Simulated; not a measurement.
All numbers below come from DFT PBE, scalar-relativistic, plane waves, PAW. Settings: cutoff 420 eV, Γ-centred meshes spaced at most about 0.3 Å⁻¹, and about 0.25 Å⁻¹ or finer for metals (2π included), Gaussian smearing. No spin polarisation.

Each guess is relaxed in cell and atoms at zero pressure, on a coarse mesh first where it starts far from rest and then on a converged one. The steps can't lower the symmetry of the start, but it can rise. Energies are static (0 K, no zero-point motion).

Two unrelaxed guesses for YSi:

A.

```cif
data_structure
_symmetry_space_group_name_H-M 'P6_3/mmc'
_symmetry_Int_Tables_number 194
_cell_length_a 3.7886
_cell_length_b 3.7886
_cell_length_c 5.8629
_cell_angle_alpha 90.000
_cell_angle_beta 90.000
_cell_angle_gamma 120.000
_cell_volume 72.88
loop_
_atom_site_label
_atom_site_type_symbol
_atom_site_symmetry_multiplicity
_atom_site_Wyckoff_symbol
_atom_site_fract_x
_atom_site_fract_y
_atom_site_fract_z
_atom_site_occupancy
Y1 Y 2 a 0.00000 0.00000 0.00000 1
Si1 Si 2 d 0.66667 0.33333 0.25000 1
```

B.

```cif
data_structure
_symmetry_space_group_name_H-M 'Fd-3m:1'
_symmetry_Int_Tables_number 227
_cell_length_a 7.4642
_cell_length_b 7.4642
_cell_length_c 7.4642
_cell_angle_alpha 90.000
_cell_angle_beta 90.000
_cell_angle_gamma 90.000
_cell_volume 415.86
loop_
_atom_site_label
_atom_site_type_symbol
_atom_site_symmetry_multiplicity
_atom_site_Wyckoff_symbol
_atom_site_fract_x
_atom_site_fract_y
_atom_site_fract_z
_atom_site_occupancy
Y1 Y 8 b 0.25000 0.75000 0.25000 1
Si1 Si 8 a 0.25000 0.25000 0.25000 1
```

**Question.** Which guess leads to the lower structure, and by how much?

**Answer.** A ends lower, by 0.50 eV/atom. A: P6_3/mmc at 18.2 Å³/atom → P6_3/mmc at 25.1 Å³/atom; B: Fd-3m at 26.0 Å³/atom → Fd-3m (NaTl (B32) type) at 21.4 Å³/atom. Counting Si atoms around Y (those within 1.25 times the shortest such distance or 1.15 times the sum of covalent radii; a plus sign parts nearer from farther groups), the end of A has Y 6 and the end of B has Y 4+6. End of A. Conventional cell: a = 3.843 Å, c = 7.852 Å. Y has 6 Si at 2.96 Å; around Si lie 6 Y at 2.96 Å. End of B. Conventional cell: a = 6.992 Å. Y is surrounded by 4 Si at 3.03 Å, 4 Y at 3.03 Å and 6 Si at 3.50 Å; Si has 4 Y at 3.03 Å, 4 Si at 3.03 Å and 6 Y at 3.50 Å.

Ends held by symmetry can be saddle points. Neither end is the lowest form computed: that has the CrB type, space group Cmcm (No. 63), is reached from a Materials Project cell and lies 0.49 eV/atom below the better end. Some types were kept out of the candidates beforehand, so the set may lack a known form.
